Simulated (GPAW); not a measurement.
A run of GPAW 26.7.0:

run.py

```python
from ase.dft.bandgap import bandgap
from ase.io import write
from ase.spacegroup import crystal
from gpaw import GPAW, PW, setup_paths
from gpaw.response.df import DielectricFunction

setup_paths.insert(0, '.')

# Sn 4c
# S 4c
atoms = crystal(['Sn', 'S'],
                basis=[[0.8806, 0.75, 0.8802],
                       [0.1492, 0.75, 0.5207]],
                spacegroup=62, setting=1,  # Pnma
                cellpar=[11.49103836, 4.09060446, 4.44662145, 90.0, 90.0, 90.0],
                primitive_cell=True)

calc = GPAW(mode=PW(450),
            xc='PBEsol',
            kpts={'size': (2, 4, 3), 'gamma': True},
            occupations={'name': 'fermi-dirac', 'width': 0.001},
            nbands=62,
            convergence={'density': 1e-06},
            maxiter=150,
            txt='gpaw.txt')
atoms.calc = calc
energy = atoms.get_potential_energy()
calc.write('gs.gpw')
write('result.traj', atoms)
print(f'Energy: {energy:.6f} eV')
print('Fermi level:', round(calc.get_fermi_level(), 4), 'eV')
print(f'Gap: {bandgap(calc)[0]:.4f} eV, direct: {bandgap(calc, direct=True)[0]:.4f} eV')

dense = calc.fixed_density(kpts={'size': (2, 3, 3), 'gamma': True},
                           nbands=110, convergence={'bands': 104, 'eigenstates': 1e-7},
                           update_fermi_level=True, txt='dense.txt')
dense.write('dense.gpw', mode='all')

df = DielectricFunction('dense.gpw', frequencies={'type': 'nonlinear', 'domega0': 0.05, 'omega2': 10},
                        eta=0.15, ecut=60, nbands=104, intraband=False, txt='df.txt')
for direction in ['x', 'y', 'z']:
    df.get_dielectric_function(xc='LR0.2', direction=direction, filename=f'df_{direction}.csv')
    e0, e = df.get_macroscopic_dielectric_constant(xc='LR0.2', direction=direction)
    print(f'{direction}: static eps {e0:.4f} without, {e:.4f} with local fields')
```

Potentials or basis: PAW data sets generated in the run's folder for this functional, pw.

Launch:

```bash
$ gpaw-setup -f PBEsol S Sn
$ OMP_NUM_THREADS=1 python run.py
```

Hardware: 1 thread of AMD EPYC 7R43 64-Core Processor (Zen 3), on a shared host.

Task: Estimate the wall time of this run.

Result: Wall time 6.9 min on 1 thread of AMD EPYC 7R43 64-Core Processor (Zen 3) (shared host), peak memory 1.2 GiB. Counts: scf iterations 41, plane waves 4559, bands 62, k points 14.
